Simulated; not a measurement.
Computed with DFT PBE+D3(BJ), scalar-relativistic, plane waves, PAW. Settings: cutoff 420 eV, Γ-centred meshes spaced at most about 0.3 Å⁻¹, and about 0.25 Å⁻¹ or finer for metals (2π included), Gaussian smearing. No spin polarisation.

Each guess is relaxed in cell and atoms at zero pressure, on a coarse mesh first where it starts far from rest and then on a converged one. The steps can't lower the symmetry of the start, but it can rise. Energies are static (0 K, no zero-point motion).

This guess for TiAs isn't its lowest structure:

Space group P4/mmm (No. 123). a = 4.051 Å, b = 4.051 Å, c = 3.780 Å, α = 90.00°, β = 90.00°, γ = 90.00°
```json
{"atom": "Ti", "site": "1a", "symmetry": "4/mmm", "x": "0.0000", "y": "0.0000", "z": "0.0000"}
{"atom": "As", "site": "1c", "symmetry": "4/mmm", "x": "0.5000", "y": "0.5000", "z": "0.0000"}
```

Question: Where does the relaxation end?

Answer: P4/mmm at 31.0 Å³/atom → P4/mmm at 18.1 Å³/atom. Conventional cell: a = 3.586 Å, c = 2.809 Å. Ti has 4 As at 2.54 Å and 2 Ti at 2.81 Å; around As lie 4 Ti at 2.54 Å and 2 As at 2.81 Å.

```
CELL_PARAMETERS angstrom
3.58633 0.00000 0.00000
0.00000 3.58633 0.00000
0.00000 0.00000 2.80932
ATOMIC_POSITIONS crystal
Ti 0.00000 0.00000 0.00000
As 0.50000 0.50000 0.00000
```

Question: How far does this end lie above the lowest form of TiAs relaxed in the same way, and what is that form?

Answer: It lies 0.74 eV/atom above the lowest of the 3 forms computed, a structure that the Crystallography Open Database (COD) lists. Space group P6_3/mmc (No. 194), hexagonal, a = 3.591 Å, c = 11.955 Å. Ti has 6 As at 2.50–2.61 Å; As on a site of symmetry -3m has 6 Ti at 2.50 Å; around As on a site of symmetry -6m2 lie 6 Ti at 2.61 Å. That form has 16.7 Å³/atom and no gap on its mesh, nor has the guess's end. Counting As atoms around Ti (those within 1.25 times the shortest such distance or 1.15 times the sum of covalent radii), the guess's end has Ti 4 and the lowest form has Ti 6.

Some types were kept out of the candidates beforehand, so the set may lack a known form.
